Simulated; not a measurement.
**ScAs, one cell by several methods**

```yaml
crystal:
  lattice:
    - [0.02744, 2.75722, 2.75722]
    - [2.75722, 0.02744, 2.75722]
    - [2.75722, 2.75722, 0.02744]
  atoms:
    - { symbol: Sc, position: [0.00000, 0.00000, 0.00000] }
    - { symbol: As, position: [0.50000, 0.50000, 0.50000] }
```

Atom numbers follow the list: Sc1, As2.

The conventional cell has a = 3.860 Å, b = 3.860 Å, c = 9.599 Å, α = 90.00°, β = 90.00°, γ = 120.00°. Sc (atom 1) is surrounded by 6 As at 2.74 Å. As (atom 2) has 6 Sc at 2.74 Å as nearest neighbours.

The geometry is COD entry 9008711, unchecked; take it as a test cell. It differs from other determinations. The listed cell was then made from it by scaling, straining or moving an atom.

Levels of theory: DFT, LDA, PAW with the program's default frozen-core files, scalar-relativistic; DFT, LDA, all-electron PAW with datasets made for the crystal, scalar-relativistic; DFT, LDA, all-electron LAPW, scalar-relativistic.

For PAW: a Γ-centred 10×10×10 k mesh, Fermi–Dirac smearing of 0.03 eV, cutoff 420 eV, no spin polarisation; the PAW files were made with PBE, and the program remakes their frozen cores for this functional. The crystal-made all-electron datasets (AE datasets) take a cutoff of 240 eV at this cell. LAPW targets a basis error of 0.5 meV/atom. The runs share mesh, smearing and spin set-up. Plane-wave (PAW) pressures include the program's estimate of the Pulay term.

Stress and pressure are positive in compression.

The change that made this cell: equal xy, yz and zx engineering shear strains of +1 %.

```csv
quantity,PAW,AE datasets,LAPW
pressure (GPa),-6.31,-6.31,-6.31
stress yz (GPa),-0.38,-0.38,-0.38
stress xz (GPa),-0.38,-0.38,-0.38
stress xy (GPa),-0.38,-0.38,-0.38
```

PAW's pressure differs from the LAPW value by about 0.01 GPa or less.

Run times: 3 timed runs behind this (inputs of 2 atoms) took 5.5 to 27 s of wall time each, on one thread of Arm Neoverse V2. Launch command: `dft run input.yaml --threads 1 --pin off --max-ram 3072MiB --backend cpu --events-out ev --progress --plain --runs-dir out`. The hosts were shared, so the times are rough. The program was a development build.
